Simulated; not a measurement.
# Relaxation of SrCrO3

Level of theory: DFT PBEsol, scalar-relativistic, plane waves, PAW. Settings: 420 eV cutoff, 10×10×10 k-mesh, Gaussian smearing of 0.10 eV, collinear spin.

What was changed in SrVO3: V → Cr on all its sites, cell and atoms relaxed.

Command:

```bash
dft run input.yaml --threads 1 --pin off --max-ram 2560MiB --backend cpu --events-out ev --progress --plain --runs-dir out
```

Input:

```yaml
crystal:
  lattice:
    - [3.7465869593, 0.0, 0.0]
    - [0.0, 3.7465869593, 0.0]
    - [0.0, 0.0, 3.7465869593]
  atoms:
    - { symbol: Sr, position: [0.5, 0.5, 0.5] }
    - { symbol: Cr, position: [0.0, 0.0, 0.0], spin: 1.51 }
    - { symbol: O, position: [0.5, 0.0, 0.0] }
    - { symbol: O, position: [0.0, 0.5, 0.0] }
    - { symbol: O, position: [0.0, 0.0, 0.5] }
basis:
  ecutwfc: 420
kpoints:
  mp_grid: { grid: [10, 10, 10] }
hamiltonian:
  xc: pbesol
scf:
  occupations: { method: gaussian, width: 0.1 }
output:
  forces: true
  stress: true
  eigenvalues: true
  populations: true
magnetization:
  spin_polarized: true
relax:
  adjacent_minimum: "off"
  f_tol: 0.01
  max_steps: 60
  cell: { stress_tol: 0.1 }
```

F is the free energy. Steps run on the plane waves of an earlier cell, but the last one, and at times one on the way, on a freshly chosen basis, so a repeated geometry can differ a little in energy.

At step 4 the energy rises: a step can overshoot before the optimiser corrects it.

Steps:

```
step F − F(1) (eV) largest force component (eV/Å) V (Å³/atom) P (GPa)
   1         0.0000                           0.000       10.518     5.45
   2        -0.0161                           0.000       10.715     1.50
   3        -0.0178                           0.000       10.792     1.46
   4         0.5876                           0.000       12.434   -21.31
   5        -0.0174                           0.000       10.884    -0.17
   6        -0.0177                           0.000       10.875     0.00
   7        -0.0281                           0.000       10.875     0.33
   8        -0.0278                           0.000       10.891     0.03
   9        -0.0283                           0.000       10.891     0.04
```

Relaxed structure:

```cif
data_structure
_symmetry_space_group_name_H-M 'P 1'
_symmetry_Int_Tables_number 1
_cell_length_a 3.7904
_cell_length_b 3.7904
_cell_length_c 3.7904
_cell_angle_alpha 90.000
_cell_angle_beta 90.000
_cell_angle_gamma 90.000
_cell_volume 54.46
loop_
_atom_site_label
_atom_site_type_symbol
_atom_site_fract_x
_atom_site_fract_y
_atom_site_fract_z
_atom_site_occupancy
Sr1 Sr 0.50000 0.50000 0.50000 1
Cr1 Cr 0.00000 0.00000 0.00000 1
O1 O 0.50000 0.00000 0.00000 1
O2 O 0.00000 0.50000 0.00000 1
O3 O 0.00000 0.00000 0.50000 1
```

Symmetry: Pm-3m, No. 221, cubic system. The conventional cell has a = 3.790 Å, b = 3.790 Å, c = 3.790 Å, α = 90.00°, β = 90.00°, γ = 90.00°. Sr (site symmetry m-3m) is surrounded by 12 O at 2.68 Å. Cr (site symmetry m-3m) is surrounded by 6 O at 1.90 Å. Around O (site symmetry 4/mmm) lie 2 Cr at 1.90 Å.

The run converged. It took 99 s on 1 thread of Arm Neoverse V2, on a shared host, peak memory 0.43 GiB.